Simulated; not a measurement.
**A run on SnS$_{2}$ that went wrong**

Intended: SnS$_{2}$, PBE, plane waves and PAW. The input:

```yaml
crystal:
  lattice:
    - [3.6758468805, 0.0, 0.0]
    - [-1.8379234402, 3.1833767789, 0.0]
    - [0.0, 0.0, 12.33894862]
  atoms:
    - { symbol: Sn, position: [0.2972593465, 0.6173955667, 0.6297606585] }
    - { symbol: Sn, position: [0.675437929, 0.3651133384, 0.1394551188] }
    - { symbol: S, position: [0.6644568573, 0.368369273, 0.7626311755] }
    - { symbol: S, position: [0.3401063557, 0.6760088332, 0.2555668613] }
    - { symbol: S, position: [0.0311250891, 0.055928819, -0.0039759589] }
    - { symbol: S, position: [-0.0376543575, -0.0212274418, 0.5010759214] }
basis:
  ecutwfc: 420
kpoints:
  mp_grid: { grid: [6, 6, 2] }
hamiltonian:
  xc: pbe
scf:
  occupations: { method: gaussian, width: 0.02 }
output:
  forces: true
  stress: true
  eigenvalues: true
relax:
  adjacent_minimum: "off"
  f_tol: 0.005
  max_steps: 1
  cell: { stress_tol: 0.05 }
```

Command:

```bash
dft run input.yaml --threads 1 --pin off --max-ram 2560MiB --backend cpu --events-out ev --progress --plain --runs-dir out
```

From the log (HF is the Harris–Foulkes energy, dr2 the density residual in eV):

```text
Pseudopotential: Sn, paw, valence charge 14, recommended cutoff 420 eV (normal)
Pseudopotential: S, paw, valence charge 6, recommended cutoff 420 eV (normal)
Crystal: 6 atoms, lattice volume = 144.386 Å³
Basis set: ecut = 420 eV, 2837 PW (Γ), exchange–correlation on 50×50×180 points (8 copies of the dense FFT grid, shifted against one another)
Bands: 32, of which v1, the nominal top of the filled ones, is band 26 counted from 1 (25 counted from 0)
Symmetry: 1 space group operations
Space group: P1 (ITA 1), of the structure as read, at distance tolerance 5.2e-5 Å
k-points: 40 of 72 (time reversal used)
Initial density: superposition of atomic densities, corrected by the library's trained network
SCF iter   1: HF=-15658.294483 eV  Δρ=1.43e-3  dr2=3.55e-3
SCF iter   2: HF=-15658.293371 eV  Δρ=7.23e-4  dr2=1.12e-3
SCF iter   3: HF=-15658.293499 eV  Δρ=3.82e-4  dr2=5.67e-4
SCF iter   4: HF=-15658.293560 eV  Δρ=2.19e-4  dr2=2.69e-4
   ...
SCF iter   8: HF=-15658.293580 eV  Δρ=2.08e-6  dr2=1.11e-8
SCF iter   9: HF=-15658.293580 eV  Δρ=5.98e-7  dr2=9.81e-10
SCF iter  10: F=-15658.293580 eV  HF=-15658.293580 eV  Δρ=1.56e-7  dr2=5.37e-11
SCF 1 converged in 10 iterations: F = -15658.293580 eV  dr2 = 5.37e-11
relax step   1: F+E_penalty+E_count = -15658.29357982 eV  Δ(F+E_penalty+E_count) = +0.000e0 eV  max|allowed force component| = 2.558e0 eV/Å  Δτ_max = 0.0000 Å  P = -2.250 GPa  Ω = 144.386 Å³  (10 SCF iters, accepted)
Step failed. What follows is not a result of the run: it is the report of the last solve that finished, which converged after 10 SCF iterations.
Free energy (F): -15658.293580 eV
E sigma→0 (E₀):  -15658.293580 eV
Fermi energy:    6.503683 eV
--- Forces (eV/Å), atoms counted from 1 ---
  atom   1  Sn    -0.18474928     0.44651633     0.30013788
  atom   2  Sn     0.19521654    -0.20566487    -2.55799833
  atom   3  S      0.11476098    -0.33138967    -1.25620891
  atom   4  S     -0.17142889     0.31138609     0.32258918
  atom   5  S     -0.04413140    -0.10062139     2.22490479
  atom   6  S      0.09033225    -0.12022691     0.96657610
--- Stress (GPa, compression-positive) ---
       -0.418602      -0.171351      -0.123154
       -0.171351       0.124564       0.375603
       -0.123154       0.375603      -6.456647
  P = ⅓ Tr σ = -2.2502 GPa (-22.502 kbar)
```

Task: Which fault does the input hold?
A. A relaxation cut at too few steps
B. A charge on a gapped cell under fixed occupations
C. An unconverged density accepted at the iteration limit
D. Cartesian positions typed as fractional ones
E. An atom left out of the cell, with fixed occupations

Result: A. Forces or stress still stood over their tolerances at the last step allowed. The cure is more steps.

The change to the input:

```diff
 relax:
-  max_steps: 1
+  max_steps: 100
```

Result of the mended run: a pressure of 0.00 GPa, a gap on the mesh of 1.51 eV.

The mended run took 8.6 min on 1 thread of Intel(R) Xeon(R) Processor @ 2.50GHz (Skylake/Cascade Lake), on a shared host, peak memory 0.49 GiB.

This form isn't the usual stable structure of the compound.